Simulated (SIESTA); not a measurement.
The system is InAs.

```
In As
1.0
     0.00000    2.87730    2.87730
     2.87730    0.00000    2.87730
     2.87730    2.87730    0.00000
In As
1 1
Cartesian
  2.8773 2.8773 2.8773
  0.0000 0.0000 0.0000
```

Measurements of this composition are mostly on another form, of space group No. 216.

| Quantity | Value |
| --- | --- |
| Program | SIESTA 5.4.2 |
| Task | single point |
| Functional | PBE |
| Potentials or basis | PseudoDojo 0.4 standard (PBE files) |
| Basis | DZP (energy shift 0.003 Ry; two zetas on semicore shells) |
| Grid cutoff | 500 Ry |
| Energy shift | 0.003 Ry |
| k mesh | 8 × 8 × 8 |
| Occupations | fermi-dirac, width 0.05 eV |
| Spin | no spin polarisation |

On this cell: pressure 0.7 GPa; largest force zero by symmetry; band gap on the k mesh none (metal or under the smearing width).

The same run follows on a disturbed copy (atoms moved at random, drawn with an rms of 0.05 Å):

```xyz
2
Lattice="0.0000 2.8773 2.8773 2.8773 0.0000 2.8773 2.8773 2.8773 0.0000" Properties=species:S:1:pos:R:3 pbc="T T T"
In    2.8716    2.8785    2.9236
As   -0.0080    0.0323    0.0428
```

Question: What does the disturbed cell give?

Answer: The energy (extrapolated to zero smearing) moves by +0.4 meV/atom; pressure 0.7 GPa; largest force 0.058 eV/Å; band gap on the k mesh none (metal or under the smearing width).

Forces in eV/Å, atoms in the order of the input:
```
In  -0.003  0.058 -0.004
As   0.003 -0.058  0.005
```

Stress tensor (GPa, compression positive):
```
0.64 0.03 0.03
0.03 0.73 0.03
0.03 0.03 0.64
```

Caveats: the basis of atomic orbitals isn't converged, which shifts pressures, moduli and gaps.

Of two timed runs behind this (PBE single point; inputs of 2 atoms), the shorter took 53 s of wall time and the longer 55 s, on one thread of Arm Neoverse V2. Launch command of the longer: `siesta < InAs.fdf > InAs.out 2>&1`. The hosts were shared, so the times are rough.
